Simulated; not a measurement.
# TaSe2 (R3m): further runs

One crystal, TaSe2, is run at these levels: LDA; tasks: relaxation of cell and atoms.

Program: an electronic-structure code. These are calculated values, not measurements. Logs are shortened: lines on timing, memory, paths and dates and some standing lists are left out, and cuts for length are marked.

### Step 1. The structure

Symmetry: R3m, No. 160, trigonal system. The conventional cell has a = 3.493 Å, b = 3.493 Å, c = 39.685 Å, α = 90.00°, β = 90.00°, γ = 120.00°. Ta (site symmetry 3m) has 6 Se at 2.61 Å as nearest neighbours. Ta (site symmetry 3m) has 6 Se at 2.60 Å as nearest neighbours. Se (site symmetry 3m) is surrounded by 3 Ta at 2.61 Å. Se (site symmetry 3m) is surrounded by 3 Ta at 2.60 Å. Se (site symmetry 3m) has 3 Ta at 2.61 Å as nearest neighbours. Around Se (site symmetry 3m) lie 3 Ta at 2.60 Å.

Measurements of this composition are mostly on another form, of space group No. 194.

### Step 2. Relaxation of cell and atoms, LDA, target pressure 2 GPa, at which the enthalpy is minimised

Contents of input.yaml:

```yaml
crystal:
  lattice:
    - [1.7464854479, 1.0083338435, 13.2282987619]
    - [-1.7464854479, 1.0083338435, 13.2282987619]
    - [0.0, -2.016667687, 13.2282987619]
  atoms:
    - { symbol: Ta, position: [0.08319877, 0.08319877, 0.08319877] }
    - { symbol: Ta, position: [0.91673094, 0.91673094, 0.91673094] }
    - { symbol: Se, position: [0.3748264, 0.3748264, 0.3748264] }
    - { symbol: Se, position: [0.20887418, 0.20887418, 0.20887418] }
    - { symbol: Se, position: [0.4583728, 0.4583728, 0.4583728] }
    - { symbol: Se, position: [0.62459692, 0.62459692, 0.62459692] }
hamiltonian:
  xc: lda
  pseudopotentials: { kind: paw }
kpoints:
  mp_grid: { grid: [7, 7, 7] }
scf:
  occupations: { method: fermi_dirac, width: 0.05 }
output:
  forces: true
  stress: true
  eigenvalues: true
relax:
  f_tol: 0.01
  max_steps: 40
  cell: { stress_tol: 0.05, p_target: 2.0 }
```

Potentials or basis: built-in PAW.

The run is started by

```
> dft run input.yaml --threads 2 --pin off --max-ram 5632MiB --backend cpu --events-out ev --progress --plain --runs-dir out
```

The program printed:

```text
Warning: RAYON_NUM_THREADS=2 ignored (pool sized by the plan → 2); use --threads N
basis.fft_grid_basis auto: the FFT boxes are laid along the combinations [[1, 0, -1], [0, 1, -1], [0, 0, 1]] of the cell's own vectors, 3.493, 3.493 and 13.381 Å long. The dense box has 24×24×90 points. Along the cell's own vectors, as sized, it would have 90×90×90, 14.06 times as many. Of the 6 symmetry operations that the crystal satisfies within crystal.symmetry.tolerance (time reversal apart; of a slab, those that keep its plane) the dense box along the cell's own vectors carries 6, and the one as laid loses 4 of those. basis.fft_grid_basis: typed keeps the cell's own vectors: state it where this run's energies or levels are differenced outside the engine with another run's, or held beside a run that keeps those vectors.
Engine: dft, aarch64-unknown-linux-gnu
Pseudopotentials: kind: paw
Pseudopotential: Ta, paw, valence charge 13, recommended cutoff 420 eV (normal), Ta.paw
Pseudopotential: Se, paw, valence charge 16, recommended cutoff 420 eV (normal), Se.paw
Functional definition: SPW92
  exchange = slater_x
  correlation = pw_c
Crystal: 6 atoms, lattice volume = 139.773 Å³
Basis set: ecut = 420 eV, 2721 PW (Γ), FFT grids on a1−a3, a2−a3, a3
Bands: 54, of which v1, the nominal top of the filled ones, is band 45 counted from 1 (44 counted from 0)
Symmetry: 6 space group operations
Space group: R3m (ITA 160), of the structure as read, at distance tolerance 5.2e-5 Å
k-points: 44 of 343 (time reversal used)
Non-local potential: Ta, projectors of the file, l = 0: 3, l = 1: 2, l = 2: 2, l = 3: 1
Non-local potential: Se, projectors of the file, l = 0: 2, l = 1: 2, l = 2: 3, l = 3: 1
PAW form: soft (Blöchl's): semilocal exchange-correlation on the pseudo side does not see the compensation charge
PAW frozen core: Ta, regenerated for the run's functional, and the local potential with it (the file was generated under x = pbe(κ = 0.804, μ = 0.2195149727645171), c = pbe(β = 0.06672455060314922))
PAW frozen core: Se, regenerated for the run's functional, and the local potential with it (the file was generated under x = pbe(κ = 0.804, μ = 0.2195149727645171), c = pbe(β = 0.06672455060314922))
PAW one-centre angular grid: Ta, 590 points (default); XC on 64 Gauss nodes
PAW one-centre angular grid: Se, 590 points (default); XC on 64 Gauss nodes
Initial density: superposition of atomic densities (neutral atoms: chi_scale 0, normalization atom), corrected by the library's trained network
Initial wavefunctions: pseudopotential atomic-orbital guess
[... 121 lines left out ...]
  E_paw        = -23606.187063  (= ΣΔE_a)
  E_vpaw       = 616.960460  (= ΣTr[D̂ρ^β])
  E_aug_tail   = -0.002129  (compensation charges beyond the density's cutoff)
  E_ewald      = -10144.491189
  E_core_change = 9.387255  (= ΣΔE_core)
  E_smearing   = -0.019004  (= −TS)
  E_closure    = -0.000000  (closes the sum)
  Σ components = -40903.292310   (vs F -40903.292310, Δ=0.00e0)
--- Forces (eV/Å), atoms counted from 1 ---
  atom   1  Ta     0.00000000    -0.00000000     0.00617063
  atom   2  Ta    -0.00000000     0.00000000     0.00324635
  atom   3  Se    -0.00000000    -0.00000000    -0.00029830
  atom   4  Se    -0.00000000     0.00000000    -0.00019316
  atom   5  Se     0.00000000    -0.00000000    -0.00610252
  atom   6  Se     0.00000000     0.00000000    -0.00282358
  max |Σ_I F_I| component: 5.67e-7 eV/Å
--- Stress (GPa, compression-positive) ---
        1.998059       0.000000      -0.000000
        0.000000       1.998059       0.000000
       -0.000000       0.000000       1.976118
  P = ⅓ Tr σ = 1.9907 GPa (19.907 kbar)
--- Band table (eV; the first three rows and the last of 44) ---
  k-point 0: bands = ["-55.3223", "-54.5196", "-34.9631", "-34.9631", "-34.9552", "-34.9528", "-34.9528", "-34.8818", "-34.8818", "-34.8725", "-34.8725", "-34.8689", "-34.3218", "-34.3218", "-34.3166", "-34.3098", "-34.3098", "-34.2022", "-34.2022", "-34.1933", "-34.1933", "-34.1933", "-21.8413", "-21.7736", "-21.7736", "-21.0920", "-20.9606", "-20.9606", "-2.0628", "-1.2171", "-1.0163", "0.1644", "6.0557", "8.1053", "9.4152", "10.1860", "10.1860", "11.2288", "11.2288", "12.3553", "12.3553", "12.9296", "13.2167", "13.3179", "13.3179", "13.4504", "13.4504", "14.4149", "16.4798", "16.4798", "16.6275", "16.6275", "17.3523", "17.3523"]
  k-point 1: bands = ["-55.3201", "-54.5173", "-34.9633", "-34.9630", "-34.9549", "-34.9528", "-34.9524", "-34.8819", "-34.8814", "-34.8726", "-34.8723", "-34.8686", "-34.3220", "-34.3218", "-34.3163", "-34.3098", "-34.3093", "-34.2023", "-34.2020", "-34.1934", "-34.1930", "-34.1929", "-21.8305", "-21.8261", "-21.7857", "-21.0803", "-21.0146", "-20.9728", "-1.7663", "-0.9694", "-0.8427", "0.2487", "6.4544", "8.3885", "8.7866", "10.2122", "10.2951", "10.3624", "11.0914", "11.4539", "11.7243", "11.8587", "12.2595", "12.8419", "12.9748", "13.6156", "14.4989", "14.5191", "16.3005", "16.3804", "16.4248", "16.8497", "16.9634", "17.4319"]
  k-point 2: bands = ["-55.3149", "-54.5121", "-34.9636", "-34.9628", "-34.9545", "-34.9526", "-34.9513", "-34.8820", "-34.8807", "-34.8730", "-34.8718", "-34.8678", "-34.3224", "-34.3217", "-34.3156", "-34.3098", "-34.3081", "-34.2026", "-34.2015", "-34.1938", "-34.1922", "-34.1921", "-21.9445", "-21.8127", "-21.8038", "-21.1338", "-21.0540", "-21.0001", "-1.0111", "-0.5122", "-0.2421", "0.4716", "7.2882", "8.0577", "8.2820", "8.6861", "9.4471", "9.6769", "10.2086", "10.7371", "11.0405", "11.7794", "11.8704", "11.9859", "12.4612", "12.8991", "14.8933", "15.1155", "16.1446", "16.2113", "16.9259", "17.4629", "17.7872", "17.9187"]
  k-point 43: bands = ["-55.3200", "-54.5173", "-34.9633", "-34.9630", "-34.9549", "-34.9528", "-34.9524", "-34.8819", "-34.8814", "-34.8726", "-34.8723", "-34.8686", "-34.3220", "-34.3218", "-34.3163", "-34.3098", "-34.3093", "-34.2023", "-34.2020", "-34.1934", "-34.1930", "-34.1929", "-21.8305", "-21.8261", "-21.7857", "-21.0803", "-21.0146", "-20.9728", "-1.6999", "-1.2939", "-0.4355", "0.0858", "6.9468", "7.2790", "9.4314", "10.2665", "10.2949", "10.8624", "11.0563", "11.3931", "11.4491", "11.8748", "12.1018", "12.2483", "13.3112", "13.7187", "14.4889", "14.6962", "16.2210", "16.3745", "16.4891", "16.8547", "16.8879", "17.4377"]
--- Relaxed structure (7 steps of the walk, 7 accepted, 1 SCFs on fresh bases) ---
  F+E_penalty+E_count = -40903.29231007 eV   max|allowed force component| = 6.171e-3 eV/Å   (the final SCF, on the basis selected at the relaxed cell)
  cell:  # Å, volume = 117.1796 Å³
    - [1.6820151983794713, 0.9711119275654289, 11.956434299125076]
    - [-1.6820151983794718, 0.9711119275654289, 11.956434299125076]
    - [-1.3027931046377477e-16, -1.9422238551308577, 11.956434299125076]
  atoms:
    - { symbol: Ta, position: [0.08244909960774031, 0.08244909960774033, 0.08244909960774031] }
    - { symbol: Ta, position: [0.9174092179143112, 0.9174092179143112, 0.9174092179143112] }
    - { symbol: Se, position: [0.3697604024671506, 0.36976040246715064, 0.36976040246715064] }
    - { symbol: Se, position: [0.20410582728986895, 0.20410582728986895, 0.20410582728986895] }
    - { symbol: Se, position: [0.462299213467252, 0.462299213467252, 0.462299213467252] }
    - { symbol: Se, position: [0.630576249253677, 0.630576249253677, 0.630576249253677] }
```

It took 2.6 min on 2 threads of Arm Neoverse V1, shared host; peak memory 0.55 GiB.

What came out:

| Item | Value |
| --- | --- |
| Free energy | -40903.2923 eV |
| Relaxed volume | 19.53 Å³/atom |
| Relaxed cell | a = 12.113 Å, b = 12.113 Å, c = 12.113 Å, α = 15.96°, β = 15.96°, γ = 15.96° |
| Space group after relaxing (to 0.05 Å) | R3m (No. 160) |
| Energy change on relaxing (the enthalpy is what falls) | -41.9 meV/atom |
| Ionic steps | 8 |
| Pressure after relaxing | 2.0 GPa |
| Largest force after relaxing | 0.006 eV/Å |
| Band gap on the k mesh | none (metal or under the smearing width) |

Forces on the atoms (eV/Å):
```
Ta   0.000  0.000  0.006
Ta   0.000  0.000  0.003
Se   0.000  0.000  0.000
Se   0.000  0.000  0.000
Se   0.000  0.000 -0.006
Se   0.000  0.000 -0.003
```

The path:
| step | energy change (eV) | largest force (eV/Å) | volume (Å³) |
| --- | --- | --- | --- |
| 1 | 0.0000 | 0.3916 | 139.77 |
| 2 | -0.1207 | 0.7825 | 122.36 |
| 3 | -0.2508 | 0.1184 | 117.81 |
| 4 | -0.2331 | 0.1176 | 116.14 |
| 5 | -0.2547 | 0.0456 | 117.26 |
| 6 | -0.2576 | 0.0057 | 117.41 |
| 7 | -0.2548 | 0.0063 | 117.18 |
| 8 | -0.2512 | 0.0062 | 117.18 |

Final structure:
```xyz
6
Lattice="1.6820 0.9711 11.9564 -1.6820 0.9711 11.9564 0.0000 -1.9422 11.9564" Properties=species:S:1:pos:R:3 pbc="T T T"
Ta    0.0000    0.0000    2.9574
Ta    0.0000    0.0000   32.9068
Se    0.0000    0.0000   13.2630
Se    0.0000    0.0000    7.3211
Se    0.0000    0.0000   16.5824
Se    0.0000    0.0000   22.6183
```

Caveat: the volume moved by over 15 %; the plane-wave basis is chosen anew once the cell has moved, so the energies of steps on either side of that aren't comparable; the PAW data sets come from PBE, with cores solved anew for the run's functional, which leaves a small shift of forces and pressure. The run has no spin-orbit coupling, so splittings on Ta are missing.

### Step 3. Relaxation of cell and atoms, LDA, target pressure 5 GPa, at which the enthalpy is minimised

Changes to input.yaml since step 2:

```diff
@@ -26,2 +26,2 @@
   max_steps: 40
-  cell: { stress_tol: 0.05, p_target: 2.0 }
+  cell: { stress_tol: 0.05, p_target: 5.0 }
```

Potentials or basis: built-in PAW.

The run is started by

```
> dft run input.yaml --threads 2 --pin off --max-ram 5632MiB --backend cpu --events-out ev --progress --plain --runs-dir out
```

Run time: 2.6 min. Hardware: 2 threads of Arm Neoverse V1, shared host; peak memory 0.62 GiB.

It converged, with:

```yaml
Free_energy: -40903.2014 eV
Relaxed_volume: 18.82 Å³/atom
Relaxed_cell: a = 11.895 Å, b = 11.895 Å, c = 11.895 Å, α = 16.11°, β = 16.11°, γ = 16.11°
Space_group_after_relaxing_to_0.05_Å: R3m (No. 160)
Energy_change_on_relaxing_the_enthalpy_is_what_falls: -26.7 meV/atom
Ionic_steps: 8
Pressure_after_relaxing: 5.0 GPa
Largest_force_after_relaxing: 0.003 eV/Å
Band_gap_on_the_k_mesh: none (metal or under the smearing width)
```

Forces in eV/Å, atoms in the order of the input:
```
Ta   0.000  0.000  0.003
Ta   0.000  0.000 -0.003
Se   0.000  0.000 -0.003
Se   0.000  0.000  0.001
Se   0.000  0.000 -0.001
Se   0.000  0.000  0.002
```

The path:
| step | energy change (eV) | largest force (eV/Å) | volume (Å³) |
| --- | --- | --- | --- |
| 1 | 0.0000 | 0.3916 | 139.77 |
| 2 | -0.0768 | 1.0620 | 121.82 |
| 3 | -0.1722 | 0.2045 | 114.57 |
| 4 | -0.0418 | 0.2807 | 110.15 |
| 5 | -0.1839 | 0.0610 | 113.61 |
| 6 | -0.1678 | 0.0125 | 113.01 |
| 7 | -0.1645 | 0.0031 | 112.90 |
| 8 | -0.1603 | 0.0032 | 112.90 |

Final structure:
```cif
data_structure
_symmetry_space_group_name_H-M 'P 1'
_symmetry_Int_Tables_number 1
_cell_length_a 11.8947
_cell_length_b 11.8947
_cell_length_c 11.8947
_cell_angle_alpha 16.106
_cell_angle_beta 16.106
_cell_angle_gamma 16.106
_cell_volume 112.90
loop_
_atom_site_label
_atom_site_type_symbol
_atom_site_fract_x
_atom_site_fract_y
_atom_site_fract_z
_atom_site_occupancy
Ta1 Ta 0.08246 0.08246 0.08246 1
Ta2 Ta 0.91739 0.91739 0.91739 1
Se1 Se 0.36890 0.36890 0.36890 1
Se2 Se 0.20306 0.20306 0.20306 1
Se3 Se 0.46325 0.46325 0.46325 1
Se4 Se 0.63154 0.63154 0.63154 1
```

Levels at points of the mesh, in eV from the Fermi level:
| k point | band 41 | band 42 | band 43 | band 44 | band 45 | band 46 | band 47 | band 48 | band 49 | band 50 |
| --- | --- | --- | --- | --- | --- | --- | --- | --- | --- | --- |
| (0.00, 0.00, 0.00) | -0.86 | -0.38 | 0.13 | 0.13 | 0.18 | 0.26 | 0.26 | 1.24 | 3.25 | 3.25 |

Caveat: the volume moved by over 15 %; the plane-wave basis is chosen anew once the cell has moved, so the energies of steps on either side of that aren't comparable; the PAW data sets come from PBE, with cores solved anew for the run's functional, which leaves a small shift of forces and pressure.
